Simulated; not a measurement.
The system is Ti2AlC.

```
Ti Al C
1.0
     3.05745    0.00000    0.00000
    -1.52872    2.64783    0.00000
     0.00000    0.00000   13.68598
Ti Al C
4 2 2
Cartesian
  0.0000 1.7652 5.6932
  1.5287 0.8826 12.5362
  1.5287 0.8826 7.9928
  0.0000 1.7652 1.1498
  1.5287 0.8826 3.4215
  0.0000 1.7652 10.2645
  0.0000 0.0000 6.8430
  0.0000 0.0000 0.0000
```

The cell comes from a database or a generator and needn't be the stable form of this composition.

Base run:

* Program: an electronic-structure code
* Functional: LDA
* Potentials or basis: built-in PAW
* Cutoff: 420 eV (not typed: the program's choice for these potentials)
* k mesh: 10 × 10 × 2
* Occupations: fermi-dirac, width 0.05 eV
* Spin: no spin polarisation

Its results: band gap on the k mesh none (metal or under the smearing width); pressure -7.2 GPa; largest force 0.546 eV/Å.

Problem. The run is repeated on the same cell with these changes: functional from LDA to r2SCAN; cutoff from 420 eV (not typed: the program's choice for these potentials) to 500 eV (not typed: the program's choice for these potentials). What comes out?

Solution. Band gap on the k mesh none (metal or under the smearing width); pressure -0.3 GPa; largest force 0.129 eV/Å.

Caveats: the PAW data sets come from PBE, with cores solved anew for the run's functional, which leaves a small shift of forces and pressure.

Wall time of the runs with 8 atoms in the input: LDA band structure, 15 s; r2SCAN band structure, 26 s. They ran on 4 threads of Intel Xeon at 2.5 GHz (Skylake/Cascade Lake). The times give a sense of scale, and aren't a controlled comparison. The hosts were shared, so the times are rough. The program was a development build.
